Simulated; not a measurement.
Crystal: TiNi.

```
Ni Ti
1.0
     2.98807    0.00000    0.00000
     0.00000    2.98807    0.00000
     0.00000    0.00000    2.98807
Ni Ti
1 1
Direct
  0.00000 0.00000 0.00000
  0.50000 0.50000 0.50000
```

The cell comes from a database or a generator and needn't be the stable form of this composition.

| Quantity | Value |
| --- | --- |
| Program | unnamed code |
| Task | relaxation of cell and atoms |
| Functional | revPBE |
| Potentials or basis | all-electron LAPW, scalar-relativistic |
| Basis error allowed | 0.001 eV/atom |
| k mesh | 7 × 7 × 7 |
| Occupations | fermi-dirac, width 0.05 eV |
| Spin | collinear spin, ferromagnetic start |
| Starting moments | [1.0, 1.0] μB |

At the start: volume 13.34 Å³/atom.

Q: How do energy, volume and symmetry change on relaxing?

A: Over 4 steps the energy falls by 11.1 meV/atom and the volume is 13.89 Å³/atom (+4.1 %); space group Pm-3m (No. 221, to 0.05 Å); moment 0.00 μB per cell.

Step by step:
| step | energy change (eV) | largest force (eV/Å) | volume (Å³) |
| --- | --- | --- | --- |
| 1 | 0.0000 | 0.0000 | 26.68 |
| 2 | -0.0221 | 0.0000 | 27.73 |
| 3 | -0.0221 | 0.0000 | 27.78 |
| 4 | -0.0221 | 0.0000 | 27.78 |

Final structure:
```
Ni Ti
1.0
     3.02844    0.00000    0.00000
     0.00000    3.02844    0.00000
     0.00000    0.00000    3.02844
Ni Ti
1 1
Direct
  0.00000 0.00000 0.00000
  0.50000 0.50000 0.50000
```

Caveat: the k mesh is thin for a metal, which can move the energy by tens of meV per atom; the starting moments weren't kept.

Run time: the revPBE cell relaxation behind this (2 atoms in its input) took 25 s on 2 threads of Arm Neoverse V1, with a peak memory of 0.38 GiB. Launch command: `dft run input.yaml --threads 2 --pin off --max-ram 6144MiB --backend cpu --events-out ev --progress --plain --runs-dir out`. The host was shared, and the program was a development build.
